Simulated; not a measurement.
# Yb₃PbO, a database entry at a rescaled volume

```yaml
crystal:
  lattice:
    - [4.91488, 0.00000, 0.00000]
    - [0.00000, 4.91488, 0.00000]
    - [0.00000, 0.00000, 4.91488]
  atoms:
    - { symbol: Pb, position: [0.00000, 0.00000, 0.00000] }
    - { symbol: O, position: [0.50000, 0.50000, 0.50000] }
    - { symbol: Yb, position: [0.00000, 0.50000, 0.50000] }
    - { symbol: Yb, position: [0.50000, 0.00000, 0.50000] }
    - { symbol: Yb, position: [0.50000, 0.50000, 0.00000] }
```

Single point with PBE, with U_eff = 6.59 eV on Yb f (all-electron-ortho-atomic projectors), spin-orbit coupling. Cutoff 420 eV, PAW datasets, 5×5×5 Γ-centred k mesh, fermi-dirac filling (width 0.1 eV).

The state carries no moments; the state need not be the lowest.

- Charges: Bader charges in e: Yb +1.15, Pb -1.99, O -1.48. In the mean Yb gives up most and Pb takes most.
- Stress: The pressure is -0.3 GPa (compression positive), so with the atoms held at these fractions the cell is close to zero pressure.
- Electronic structure: Counting bands on this mesh leaves a gap of 0.14 eV, but it is narrow, so a finer mesh and a narrower smearing would have to settle it.

Origin: a database entry at a rescaled volume. Caveats: the gap is not wide against the smearing; the SCF threshold is loose for a stress.

Run time: the run behind this (5 atoms in its input) took 1.8 min of wall time on 2 threads (processor not recorded). The program was a development build.
